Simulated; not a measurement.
The calculation used DFT PBE, scalar-relativistic, plane waves, PAW. Settings: cutoff 420 eV, Γ-centred meshes spaced at most about 0.3 Å⁻¹, and about 0.25 Å⁻¹ or finer for metals (2π included), Gaussian smearing. No spin polarisation.

Each guess is relaxed in cell and atoms at zero pressure, on a coarse mesh first where it starts far from rest and then on a converged one. The steps can't lower the symmetry of the start, but it can rise. Energies are static (0 K, no zero-point motion).

Two unrelaxed guesses for Ta₂N:

A.

```
CELL_PARAMETERS angstrom
5.12316 0.00000 0.00000
-2.56158 4.43679 0.00000
0.00000 0.00000 4.18740
ATOMIC_POSITIONS crystal
Ta 0.50000 0.00000 0.50000
Ta 0.00000 0.50000 0.50000
Ta 0.50000 0.50000 0.50000
Ta 0.00000 0.00000 0.00000
N 0.33333 0.66667 0.50000
N 0.66667 0.33333 0.50000
```

B.

```
CELL_PARAMETERS angstrom
3.51037 0.00000 0.00000
-1.75518 3.04007 0.00000
0.00000 0.00000 4.74555
ATOMIC_POSITIONS crystal
Ta 0.66667 0.33333 0.33710
Ta 0.00000 0.00000 0.49221
N 0.33333 0.66667 0.81968
```

Task: Which guess leads to the lower structure, and by how much?

Result: B ends lower, by 1.23 eV/atom. A: P6/mmm at 15.9 Å³/atom → P6/mmm at 18.1 Å³/atom; B: P3m1 at 16.9 Å³/atom → P-3m1 (anti-cadmium iodide type) at 13.6 Å³/atom. Counting N atoms around Ta (those within 1.25 times the shortest such distance or 1.15 times the sum of covalent radii; the shortest distance is added where it is long for a bond; a slash parts the counts of unlike sites), the end of A has Ta 2/12 from 4.1 Å and the end of B has Ta 3. End of A. Conventional cell: a = 6.645 Å, c = 2.846 Å. Ta on a site of symmetry mmm is surrounded by 2 N at 1.92 Å, 2 Ta at 2.85 Å, 4 Ta at 3.32 Å, 4 N at 3.43 Å and 4 Ta at 3.61 Å; around Ta on a site of symmetry 6/mmm lie 2 Ta at 2.85 Å and 12 Ta at 3.61 Å; N is surrounded by 3 Ta at 1.92 Å. End of B. Conventional cell: a = 3.101 Å, c = 4.882 Å. Around Ta lie 3 N at 2.18 Å and 12 Ta at 2.99–3.10 Å; around N lie 6 Ta at 2.18 Å.

Ends held by symmetry can be saddle points. Neither end is the lowest form computed: that has space group P-31m (No. 162), is reached from a Materials Project cell and lies 113 meV/atom below the better end. Spin–orbit coupling, which can matter for Ta, is left out. A magnetic state wasn't ruled out in cells without spin, among them P-3m1.

Some structure types and database cells were kept out of the candidates from the start, so a known form may be missing.
